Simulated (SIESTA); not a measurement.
Crystal: MnPt3.

```
Pt Mn
1.0
     3.90000    0.00000    0.00000
     0.00000    3.90000    0.00000
     0.00000    0.00000    3.90000
Pt Mn
3 1
Direct
  0.50000 0.50000 0.00000
  0.50000 0.00000 0.50000
  0.00000 0.50000 0.50000
  0.00000 0.00000 0.00000
```

Base run:

```yaml
Program: SIESTA 5.4.2
Functional: PBEsol
Potentials_or_basis: PseudoDojo 0.4 standard (PBEsol files)
Basis: DZ (energy shift 0.003 Ry; two zetas on semicore shells)
Grid_cutoff: 800 Ry
Energy_shift: 0.003 Ry
k_mesh: 7 × 7 × 7
Occupations: fermi-dirac, width 0.05 eV
Spin: collinear spin, ferromagnetic start
Starting_moments: "[0.0, 0.0, 0.0, 4.0] μB"
```

Its results: band gap on the k mesh none (metal or under the smearing width); pressure -8.4 GPa; net moment 4.23 μB per cell; site moments Pt +0.11; Mn +3.90 μB.

Q: The run is repeated on the same cell with these changes: basis from DZ (energy shift 0.003 Ry; two zetas on semicore shells) to SZP (energy shift 0.003 Ry). What comes out?

A: Band gap on the k mesh none (metal or under the smearing width); pressure 1.1 GPa; net moment 4.20 μB per cell; site moments Pt +0.02; Mn +4.15 μB.

Caveats: short orbitals over semicore shells can move pressures by several GPa; spin-orbit coupling is left out, which moves the levels of the heavy elements; the basis of atomic orbitals isn't converged, which shifts pressures, moduli and gaps; the basis has no polarisation orbitals (some runs).

Time and hardware: of two timed runs behind this (PBEsol band structure; inputs of 4 atoms), the shorter took 94 s of wall time and the longer 2.2 min, on one thread of Arm Neoverse V2. Launch command: `siesta MnPt3.fdf > MnPt3.out 2>&1`. The hosts were shared with other jobs.
